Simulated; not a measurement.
Starting structure of a cell relaxation (symmetry kept):

```cif
data_structure
_symmetry_space_group_name_H-M 'Fm-3m'
_symmetry_Int_Tables_number 225
_cell_length_a 6.1903
_cell_length_b 6.1903
_cell_length_c 6.1903
_cell_angle_alpha 90.000
_cell_angle_beta 90.000
_cell_angle_gamma 90.000
_cell_volume 237.21
loop_
_atom_site_label
_atom_site_type_symbol
_atom_site_symmetry_multiplicity
_atom_site_Wyckoff_symbol
_atom_site_fract_x
_atom_site_fract_y
_atom_site_fract_z
_atom_site_occupancy
Sn1 Sn 4 a 0.00000 0.00000 0.00000 1
Sb1 Sb 4 b 0.50000 0.00000 0.00000 1
```

Theory: DFT PBEsol, scalar-relativistic, plane waves, PAW.

Plane waves to 420 eV, a k mesh through Γ of 12×12×12 on the computed 2-atom cell and Gaussian smearing (0.10 eV); no spin polarisation.

Q: What does it relax to?

A: The volume decreases by 1.47 Å³/atom to 28.18 Å³/atom, and the energy falls by 13.0 meV/atom. Final structure:
```xyz
2
Lattice="0.0000 3.0432 3.0432 3.0432 0.0000 3.0432 3.0432 3.0432 0.0000" Properties=species:S:1:pos:R:3 pbc="T T T"
Sn    0.0000    0.0000    0.0000
Sb    3.0432    3.0432    3.0432
```

Course of the relaxation (steps run on the plane waves of an earlier cell, and the basis is chosen afresh near the end, so energy and pressure can step there; trial steps that raised the energy were taken back; energies are free energies):

```csv
step,E − E_final (meV/atom),P (GPa),V (Å³/atom)
1,13.0,-2.68,29.65
2,3.4,1.72,27.43
3,-0.3,-0.16,28.26
4,-0.3,-0.01,28.18
5,0.0,-0.01,28.18
```

Cost: 1 run of about 0.28 core-minutes, on Intel Xeon Platinum 8375C (Ice Lake) (shared hosts).